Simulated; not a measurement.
KMnF₃: a run of the program with trial settings.

```yaml
crystal:
  lattice:
    - [4.182679, 0.0, 0.0]
    - [0.0, 4.182679, 0.0]
    - [0.0, 0.0, 4.182679]
  atoms:
    - { symbol: K, position: [0.5, 0.5, 0.5] }
    - { symbol: Mn, position: [0.0, 0.0, 0.0], spin: 4.57 }
    - { symbol: F, position: [0.5, 0.0, 0.0] }
    - { symbol: F, position: [0.0, 0.0, 0.5] }
    - { symbol: F, position: [0.0, 0.5, 0.0] }
basis:
  ecutwfc: 420
kpoints:
  mp_grid: { grid: [4, 4, 4] }
hamiltonian:
  xc: blyp
scf:
  occupations: { method: gaussian, width: 0.1 }
  lower_state_search: "off"
output:
  forces: true
  stress: true
  eigenvalues: true
  populations: true
magnetization:
  spin_polarized: true
```

Command:

```bash
dft run input.yaml --threads 1 --pin off --max-ram 1331MiB --backend cpu --events-out ev --progress --plain --runs-dir out
```

Output, shortened (HF is the Harris–Foulkes energy, dr2 the density residual in eV):

```text
Pseudopotential: K, paw, valence charge 9, recommended cutoff 420 eV (normal)
Pseudopotential: Mn, paw, valence charge 15, recommended cutoff 420 eV (normal)
Pseudopotential: F, paw, valence charge 7, recommended cutoff 420 eV (normal)
Crystal: 5 atoms, lattice volume = 73.175 Å³
Basis set: ecut = 420 eV, 1365 PW (Γ), exchange–correlation on 60×60×60 points (8 copies of the dense FFT grid, shifted against one another)
Bands: 30, of which v1, the nominal top of the filled ones, is band 23 counted from 1 (22 counted from 0)
Symmetry: 48 space group operations
Space group: Pm-3m (ITA 221), of the structure as read, at distance tolerance 4.2e-5 Å
k-points: 10 of 64
PAW frozen core: K, regenerated for the run's functional, and the local potential with it (the file was generated under x = pbe(κ = 0.804, μ = 0.2195), c = pbe(β = 0.0667))
PAW frozen core: Mn, regenerated for the run's functional, and the local potential with it (the file was generated under x = pbe(κ = 0.804, μ = 0.2195), c = pbe(β = 0.0667))
PAW frozen core: F, regenerated for the run's functional, and the local potential with it (the file was generated under x = pbe(κ = 0.804, μ = 0.2195), c = pbe(β = 0.0667))
Initial density: superposition of atomic densities
Starting moments: Σ|m| = 4.57 μB on 1 of 5 sites
SCF iter   1: HF=-7908.394239 eV  Δρ=4.54e-1 (↑1.94e-1 ↓4.54e-1) dr2=2.82e2  dr2_m=1.74e1  M=0.614 μB ∫|m|=0.627 μB
spin=Collinear: Kerker preconditioning applied to the charge; magnetization (m = ρ↑ − ρ↓) channel mixes plain (no charge-response kernel on spin).
SCF iter   2: HF=-7890.101821 eV  Δρ=8.26e-2 (↑8.26e-2 ↓8.07e-2) dr2=1.05e1  dr2_m=1.30e-1  M=4.950 μB ∫|m|=4.950 μB
SCF iter   3: HF=-7887.544101 eV  Δρ=4.97e-2 (↑3.57e-2 ↓4.97e-2) dr2=2.55e0  dr2_m=2.84e-1  M=5.000 μB ∫|m|=5.000 μB
SCF iter   4: HF=-7887.044426 eV  Δρ=3.07e-2 (↑2.03e-2 ↓3.07e-2) dr2=8.17e-1  dr2_m=2.29e-1  M=5.000 μB ∫|m|=5.001 μB
   ...
SCF iter  12: F=-7886.999079 eV  HF=-7886.999079 eV  Δρ=4.84e-6 (↑4.71e-6 ↓4.84e-6) dr2=5.01e-8  dr2_m=5.63e-10  M=5.000 μB ∫|m|=5.008 μB
SCF iter  13: F=-7886.999079 eV  HF=-7886.999079 eV  Δρ=2.39e-6 (↑2.39e-6 ↓1.41e-6) dr2=5.34e-9  dr2_m=5.38e-10  M=5.000 μB ∫|m|=5.008 μB
SCF iter  14: F=-7886.999079 eV  HF=-7886.999079 eV  Δρ=2.93e-6 (↑2.93e-6 ↓1.83e-6) dr2=1.07e-8  dr2_m=4.36e-10  M=5.000 μB ∫|m|=5.008 μB
SCF 1 converged in 14 iterations: F = -7886.999079 eV  dr2 = 1.07e-8
SCF converged after 14 iterations
an eigenvalue changed by more than its tolerance at an iteration that met the thresholds in force, so the SCF went on 2 times, its first undamped step at iteration 13: the last check found none over its tolerance
Magnetization: 5.0000 μB (25.0000 up, 20.0000 down)
Absolute magnetization: 5.0079 μB (∫|ρ↑−ρ↓|, with the PAW one-centre terms)
Per-site moments (μB) at R_I (Å): [(0.0003, 1.2200), (4.1552, 0.86267754375), (0.0902, 0.86267754375), (0.0902, 0.86267754375), (0.0902, 0.86267754375)]
Free energy (F): -7886.999079 eV
E sigma→0 (E₀):  -7886.999079 eV
Fermi energy:    8.501667 eV
--- Forces (eV/Å), atoms counted from 1 ---
  atom   1  K      0.00000000    -0.00000000    -0.00000000
  atom   2  Mn    -0.00000000    -0.00000000     0.00000000
  atom   3  F     -0.00000000    -0.00000000     0.00000000
  atom   4  F      0.00000000     0.00000000     0.00000000
  atom   5  F      0.00000000     0.00000000     0.00000000
--- Stress (GPa, compression-positive) ---
        5.088487       0.000000       0.000000
        0.000000       5.088487      -0.000000
       -0.000000       0.000000       5.088487
  P = ⅓ Tr σ = 5.0885 GPa (50.885 kbar)
```

These settings were drawn at random to show what each does; none of the numbers is a converged property of the crystal. Forces of this functional on these PAW sets can be off by 10 %.

Wall times with 5 atoms in the input: PBE single point, 9.5 s; BLYP single point, 11 s. They ran on one thread (processor not recorded). This isn't a like-for-like benchmark. The program was a development build.
